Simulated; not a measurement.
## Point defect: Li interstitial in GeS

All numbers below come from an electronic-structure code, DFT PBE, scalar-relativistic, plane waves, PAW. Run with 420 eV cutoff, 2×2×2 k-mesh, shifted by half a step, Gaussian smearing of 0.01 eV, collinear spin in charge 0 alone.

Host crystal, relaxed:

```
Ge S
1.0
    10.78541    0.00000    0.00000
     0.00000    3.66482    0.00000
     0.00000    0.00000    4.45824
Ge S
4 4
Direct
  0.87403 0.25000 0.36452
  0.12597 0.75000 0.63548
  0.62597 0.75000 0.86452
  0.37403 0.25000 0.13548
  0.65293 0.25000 0.50257
  0.34707 0.75000 0.49743
  0.84707 0.75000 0.00257
  0.15293 0.25000 0.99743
```

Supercell of 32 atoms, rows in host cell vectors: 0 2 -1; 0 -2 -1; -1 0 0. Atoms relax at the host's cell from a start displaced at random by 0.06 Å near the defect, so other minima may exist. The cell is small, so energies carry finite-size errors of tenths of an eV. The host's Kohn–Sham gap is 1.24 eV. Atoms are taken from and returned to the elements' standard states. Charged cells are corrected for image charges with the computed static dielectric tensor (mean 19.2) and aligned with the host's potential at far atoms (alignment terms reach 0.11 eV). No band-filling term is added, and the Fermi level counts from the host's valence band top.

Starting moments were lost in some runs.

Defect: Li interstitial set at (0.227, 0.250, 0.500) of the host cell. In charges +1, 0 some atom moved by up to 1.0 Å, so the relaxed defect can differ in kind from the start. Before relaxation its nearest neighbours are 2 Ge at 2.22 Å, 2 S at 2.24 Å, 1 Ge at 2.27 Å, 1 S at 2.36 Å, 1 S at 2.38 Å.

```json
{"charge": "+1", "E_f at the valence band top (eV)": "-1.33", "over the neutral state (eV)": "-1.12", "moment (μB)": "0.00", "largest move (Å)": "0.95", "atoms near the site": "1 S at 2.42 Å, 1 S at 2.45 Å, 2 S at 2.48 Å, 2 Ge at 2.83 Å, 1 Ge at 2.90 Å"}
{"charge": "0", "E_f at the valence band top (eV)": "-0.21", "over the neutral state (eV)": "0.00", "moment (μB)": "0.00", "largest move (Å)": "0.93", "atoms near the site": "1 S at 2.43 Å, 1 S at 2.44 Å, 2 S at 2.49 Å, 2 Ge at 2.83 Å, 1 Ge at 2.90 Å"}
```

Among the charges computed the stable one is +1 at the valence band top, changing to 0 at 1.12 eV. In charge 0 the cell has partly filled bands: a level of the defect may be part filled, the carrier may sit in the host's bands, or levels may cross between the k points, so transitions that involve it are doubtful. Other sites of the defect weren't tried.

Timing: 6 of the runs behind this needed 1.4 s to 10 min of wall time each (median 16 s), on 1 to 10 threads of Arm Neoverse V1 or Intel Xeon Platinum 8259CL (Skylake/Cascade Lake), where recorded. Of these: PBE single point (32 atoms), 7.3 s on 4 threads; PBE relaxation (2 runs, 33 atoms), 2.1 to 10 min each on 4 threads. Launch command of the longest: `dft run input.yaml --threads 4 --pin off --max-ram 10240MiB --backend cpu --events-out ev --progress --plain --runs-dir out`. This isn't a like-for-like benchmark. Some machines were shared, so the times are rough. The program was a development build.
